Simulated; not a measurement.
**PtRh: how the settings move a single-point run**

Aim: see which settings change the result for PtRh, by how much, and at what cost.

Computed with an electronic-structure code (reference: DFT, LDA, all-electron LAPW, scalar-relativistic, unless a step's input says otherwise).

1 further run of the same task is left out (it didn't finish).

### 1 The structure to begin with

It takes space group R-3m (No. 166, trigonal). The conventional cell has a = 2.741 Å, b = 2.741 Å, c = 13.429 Å, α = 90.00°, β = 90.00°, γ = 120.00°. Rh (site symmetry -3m) is surrounded by 6 Rh at 2.74 Å and 6 Pt at 2.74 Å. Around Pt (site symmetry -3m) lie 6 Pt at 2.74 Å and 6 Rh at 2.74 Å.

As a file:

```cif
data_structure
_symmetry_space_group_name_H-M 'R-3m:H'
_symmetry_Int_Tables_number 166
_cell_length_a 2.7405
_cell_length_b 2.7405
_cell_length_c 13.4287
_cell_angle_alpha 90.000
_cell_angle_beta 90.000
_cell_angle_gamma 120.000
_cell_volume 87.34
loop_
_atom_site_label
_atom_site_type_symbol
_atom_site_symmetry_multiplicity
_atom_site_Wyckoff_symbol
_atom_site_fract_x
_atom_site_fract_y
_atom_site_fract_z
_atom_site_occupancy
Rh1 Rh 3 b 0.66667 0.33333 0.83333 1
Pt1 Pt 3 a 0.00000 0.00000 0.00000 1
```

### 2 Baseline

input.yaml

```yaml
crystal:
  lattice:
    - [1.370260657, 0.7911203592, 4.4762400203]
    - [-1.370260657, 0.7911203592, 4.4762400203]
    - [0.0, -1.5822407184, 4.4762400203]
  atoms:
    - { symbol: Rh, position: [0.5, 0.5, 0.5] }
    - { symbol: Pt, position: [0.0, 0.0, 0.0] }
kpoints:
  mp_grid: { grid: [14, 14, 14] }
scf:
  occupations: { method: fermi_dirac, width: 0.03 }
hamiltonian:
  xc: lda
  pseudopotentials:
    kind: all_electron
    lapw: { basis_error: 0.00025 }
    nuclear_model: point
output:
  forces: true
  stress: true
  eigenvalues: true
```

Command:

```console
> dft run input.yaml --threads 1 --pin off --max-ram 2048MiB --backend cpu --events-out ev --progress --plain --runs-dir out
```

From the output:

```text
[...]
Basis set: ecut = 319.77924469552846 eV, 349 PW (Γ), FFT grids on a1−a3, a2−a3, a3, exchange–correlation at level 2
[...]
k-points: 288 of 2744
[...]
SCF iter   1: F=—  HF=-630848.963868 eV  |F-HF|=—  |Δ(HF+E_count)|=         —  Δρ=4.73e-2  dr2=1.36e0  ethr=1.98e-3  ⟨swp⟩=2.0  Hψ=74643  notcnv=0
preconditioner: auto → Kerker (q_TF=auto, 3.150 Å⁻¹)  [metal: Δε(μ)=0.011 eV  Ē_g=12.669 eV  σ=0.030 eV  W_gap=0.09  n_scr=16 (ndim 8)  ℏωp=30.0 eV  f_vac=0.000  D(μ)=3.64/eV (n_scr^D=48)]
SCF iter   2: F=—  HF=-630848.239162 eV  |F-HF|=—  |Δ(HF+E_count)|=   7.25e-1  Δρ=3.69e-2  dr2=1.10e0  ethr=1.98e-3  ⟨swp⟩=2.3  Hψ=34394  notcnv=0
[...]
SCF iter  11: F=—  HF=-630847.827737 eV  |F-HF|=—  |Δ(HF+E_count)|=   7.87e-7  Δρ=1.84e-5  dr2=3.00e-7  ethr=5.09e-9  ⟨swp⟩=2.0  Hψ=35195  notcnv=0
SCF iter  12: F=-630847.827737 eV  HF=-630847.827737 eV  |F-HF|=4.06e-8  |Δ(HF+E_count)|=   3.62e-8  Δρ=4.62e-6  dr2=1.58e-8  ethr=4.35e-10  ⟨swp⟩=2.0  Hψ=35195  notcnv=0
[...]
SCF converged after 12 iterations
Free energy (F): -630847.827737 eV
[...]
E sigma→0 (E₀):  -630847.821782 eV
[...]
Fermi energy:    26.220155 eV
[...]
  P = ⅓ Tr σ = -11.1061 GPa (-111.061 kbar)
[...]
```

Wall time 3.1 min (1 thread of Arm Neoverse V1, shared host); peak memory 1.4 GiB.

### 3 Changed: mp_grid.grid [5, 5, 5]

Changes to input.yaml since step 2:

```diff
@@ -9,3 +9,3 @@
 kpoints:
-  mp_grid: { grid: [14, 14, 14] }
+  mp_grid: { grid: [5, 5, 5] }
 scf:
```

Command:

```console
> dft run input.yaml --threads 1 --pin off --max-ram 2048MiB --backend cpu --events-out ev --progress --plain --runs-dir out
```

What it wrote, shortened:

```text
LAPW: plane waves up to 9.161 Å⁻¹, error target 2.5e-4 eV per atom; small_component_spin mean_spin; Rh in spheres of 1.370 Å, 27 of its electrons in bands, Dirac shells []; Pt in spheres of 1.370 Å, 42 of its electrons in bands, Dirac shells []
[...]
Pseudopotentials: kind: all_electron
Pseudopotential: Rh, LAPW, valence charge 27, Koelling and Harmon's equation, point nucleus
Pseudopotential: Pt, LAPW, valence charge 42, Koelling and Harmon's equation, point nucleus
Functional definition: SPW92
[...]
Crystal: 2 atoms, lattice volume = 29.115 Å³
Basis set: ecut = 319.77924469552846 eV, 349 PW (Γ), FFT grids on a1−a3, a2−a3, a3, exchange–correlation at level 2
Bands: 42, of which v1, the nominal top of the filled ones, is band 35 counted from 1 (34 counted from 0)
Symmetry: 12 space group operations
Space group: R-3m (ITA 166), of the structure as read, at distance tolerance 3.1e-5 Å
k-points: 19 of 125
[...]
SCF iter   1: F=—  HF=-630848.659163 eV  |F-HF|=—  |Δ(HF+E_count)|=         —  Δρ=5.23e-2  dr2=1.93e0  ethr=2.80e-3  ⟨swp⟩=2.0  Hψ=4923  notcnv=0
[...]
the basis was enlarged: its passes take 2.5 MiB over the memory plan, 1 of 1 planned eigensolver slots
[...]
SCF iter  15: F=-630847.603838 eV  HF=-630847.603838 eV  |F-HF|=1.06e-7  |Δ(HF+E_count)|=   2.85e-8  Δρ=7.69e-6  dr2=6.14e-8  ethr=3.16e-10  ⟨swp⟩=2.0  Hψ=2330  notcnv=0
[...]
SCF converged after 15 iterations
Free energy (F): -630847.603838 eV
[...]
E sigma→0 (E₀):  -630847.594424 eV
Entropy (-TS):   -0.018828 eV (-9.414 meV/atom)
Fermi energy:    26.315699 eV
[...]
--- Forces (eV/Å), atoms counted from 1 ---
  atom   1  Rh     0.00000000    -0.00000000    -0.00000000
  atom   2  Pt     0.00000000     0.00000000    -0.00000000
[...]
--- Stress (GPa, compression-positive) ---
       -5.742841       0.000000      -0.000000
        0.000000      -5.742841      -0.000000
       -0.000000      -0.000000     -14.032221
  P = ⅓ Tr σ = -8.5060 GPa (-85.060 kbar)
--- Band table (eV; the first three rows and the last of 19) ---
[...]
```

Run time: 17 s. Hardware: 1 thread of Arm Neoverse V1, shared host; peak memory 0.35 GiB.

Changing the k-point mesh moves the energy by +111.9 meV/atom, and the pressure goes from -11.1 to -8.5 GPa. Sampling errors of the energy have no fixed sign. Cost: 15 SCF cycles against 12, 17 s against 3.1 min. These settings are too coarse to quote as the system's properties.

### 4 Side by side

```
                      run     ending    energy change  pressure (GPa)  gap (eV)  force (eV/Å)  cycles     time
                reference  converged                0           -11.1      0.00          0.00      12  3.1 min
1: mp_grid.grid [5, 5, 5]  converged  +111.9 meV/atom            -8.5      0.00          0.00      15     17 s
```

Residual by cycle in the longest SCF loop of each run; runs are numbered as in the table. The quantity is the density residual dr2, in eV.

```
cycle  reference    run 1
    1       1.36     1.93
    2        1.1     2.79
    4      0.349   0.0212
    5      0.021    0.037
    6     0.0133    0.122
    7    0.00335   0.0136
    9     3.5e-6  0.00125
   10     5.6e-6   7.6e-5
   11     3.0e-7   4.7e-6
   12     1.6e-8   3.1e-6
   14          -   3.5e-7
   15          -   6.1e-8
```

Changing the k-point mesh moves the energy by +111.9 meV/atom, and the pressure goes from -11.1 to -8.5 GPa. Sampling errors of the energy have no fixed sign. Cost: 15 SCF cycles against 12, 17 s against 3.1 min.
